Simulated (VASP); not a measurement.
A run of VASP 6.6.1 is set up as follows.

File INCAR:

```
  ALGO = Fast
  EDIFF = 1E-6
  ENCUT = 520
  GGA = PE
  ISIF = 2
  ISMEAR = 0
  LASPH = True
  LCHARG = False
  LREAL = False
  LWAVE = False
  NBANDS = 16
  NELM = 100
  PREC = Accurate
  SIGMA = 0.02
```

File KPOINTS:

```
k-points
0
Gamma
  9 9 4
```

POSCAR

```
AlAs
1.0
    4.0417012717      0.0000000000      0.0000000000
   -2.0208506358      3.5002159758      0.0000000000
    0.0000000000      0.0000000000      6.6409346423
Al As
2 2
Direct
    0.3333333333      0.6666666667      0.0006908805
    0.6666666667      0.3333333333      0.5006908805
    0.3333333333      0.6666666667      0.3753091195
    0.6666666667      0.3333333333      0.8753091195
```

Potentials or basis: VASP PAW PBE potentials, release 64 (Al, As).

The run is started by

```console
$ cat potpaw_PBE.64/Al/POTCAR potpaw_PBE.64/As/POTCAR > POTCAR
$ mpirun -np 1 vasp_std > vasp.out
```

Predict the band gap on the k mesh.

1.69 eV, direct.

What does it give for the pressure?

0.2 GPa.

Forces on the atoms (eV/Å):
```
Al   0.000  0.000  0.003
Al   0.000  0.000  0.003
As   0.000  0.000 -0.003
As   0.000  0.000 -0.003
```

Caveat: an odd mesh through Γ misses points on the zone boundary, where band edges often lie.

Cost: the PBE single point behind this (4 atoms in its input) took 33 s of wall time on one MPI rank of Intel Xeon 6975P-C (Granite Rapids). The host was shared, so the time is rough.
